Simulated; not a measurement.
**The cost of changing the moment of Li2CuO2 (Immm)**

Computed with an electronic-structure code (plane waves, PAW): LDA+U, U_eff = 8.0 eV (Dudarev form) on Cu d, fully localised double counting, collinear spin, scalar-relativistic, 420 eV, PAW set soft_2 (made for PBE), 8×8×8 mesh, Gaussian smearing of 0.05 eV.

```
Li Cu O
1.0
    -1.43011    1.82724    4.68870
     1.43011   -1.82724    4.68870
     1.43011    1.82724   -4.68870
Li Cu O
2 1 2
Direct
  0.78690 0.28690 0.50000
  0.21310 0.71310 0.50000
  0.50000 0.00000 0.50000
  0.35770 0.35770 0.00000
  0.64230 0.64230 0.00000
```

The structure is that of a cell as deposited in COD, unrelaxed.

Cell and atoms stay fixed. The reference is a free state that was started with parallel moments (start: symmetry kept, no search) and keeps them. It has a gap of 0.83 eV and a whole-number cell moment of 1 μB, as a collinear insulator must have; cell moment 1.00 μB, site moments in spheres Cu 0.58; O 0.19 μB, shell filling Cu 5↑ 4↓(+1 partly), 9.41 e. A natural orbital (eigenvector of a shell's occupation matrix) is counted as filled above 0.75 (0.9 in a metal) and as partly filled from 0.35 up to that; ↑ and ↓ are the spin channels. The formal moment from which the starts were built is 1 μB a cell. The total moment M = N↑ − N↓ was then locked, each spin with its own Fermi level. Locks at 70 % of the formal moment or more started from the reference's natural orbitals, filled by rank with the formal electron count; the others from atoms with scaled moments, and the lock at zero from atoms without moments.

```tsv
M (μB/cell)	ΔE (meV/atom)	ΔE (eV/cell)	site moments (μB)	shell filling	E_F↑ − E_F↓ (eV)	flags
0.00	79.6	0.40	under 0.05	Cu 4↑(+1 partly) 4↓(+1 partly), 9.59 e	0.00	–
0.50	54.4	0.27	Cu 0.32; O 0.08	Cu 5↑ 4↓(+1 partly), 9.54 e	-0.94	–
0.90	9.7	0.05	Cu 0.53; O 0.16	Cu 5↑ 4↓(+1 partly), 9.44 e	-1.06	–
```

ΔE counts from the reference.

What does a lock at M = 0.75 μB give?

ΔE = 26.6 meV/atom (0.13 eV per cell), site moments Cu 0.46; O 0.13 μB, filling Cu 5↑ 4↓(+1 partly), 9.48 e.

Turning one electron's spin changes M by 2 μB. From the reference, going to 0.90 μB turns 0.05 electrons from spin up to down and costs 0.05 eV, or 0.97 eV per electron turned; going to 0.75 μB turns 0.12 electrons from spin up to down and costs 0.13 eV, or 1.06 eV per electron turned; going to 0.50 μB turns 0.25 electrons from spin up to down and costs 0.27 eV, or 1.09 eV per electron turned. In a gapped state the first turned electron must leave a filled band of one spin for an empty band of the other, so E(M) has a kink at the free moment. Where both spins are metallic, the slope dE/dM is half the difference of the two Fermi levels, -0.53 eV/μB at M = 0.90 μB. A straight line of that slope from the reference gives 0.53 × 0.10 = 0.053 eV, against 0.048 eV found, near that line and not at half of it as for a parabola: the mark of a kink.

At M = 0.00 μB the count of filled and partly filled orbitals of each spin differs from the reference's, which may be the change of moment itself or a change of state.

For M = 0.00 μB: With J = 0 the Hubbard energy is (U/2) Σ λ(1 − λ), a penalty on fractional natural occupations. The sums Σ λ(1 − λ) over the cell's shells are 0.30 for the reference and 0.35 for the locked state, which at U/2 = 4.00 eV give 1.20 and 1.39 eV per cell. Of the difference of 0.40 eV per cell, the Hubbard term gives 0.19 eV and all other terms 0.21 eV. The other terms are taken on each state's own density, so they aren't the result of a run without U.

Holding the site moments themselves (in spheres) instead: Cu3 0.61 μB lies at 0.4 meV/atom; Cu3 0.47 μB lies at 6.6 meV/atom.

In the reference the fixed cell carries a pressure of -5.2 GPa (the cell is larger than this level of theory would relax to) and forces up to 0.13 eV/Å; relaxing would change energies and could change the order of close states.

The points needn't share one orbital state, so they needn't lie on one smooth curve, and a lower state can't be excluded at any of them. For metallic states the mesh is coarse, so energy differences carry some meV/atom. The cell holds one Cu ion, so the antiparallel Cu order, through which DFT+U opens the gap of many cuprates, can't form in it. The value of U was drawn from a range and not derived for this compound; another value can change gaps, moments and the order of states. Gaps are Kohn–Sham gaps over the k-mesh alone and may be smaller between its points.

Timing: 11 timed runs behind this (inputs of 5 atoms) needed 2.9 to 11 s of wall time each (median 7.8 s), on 4 threads of Arm Neoverse V2. Launch command: `dft run input.yaml --threads 4 --pin off --max-ram 6144MiB --backend cpu --events-out ev --progress --plain --runs-dir out`. The hosts were shared, and the program was a development build.
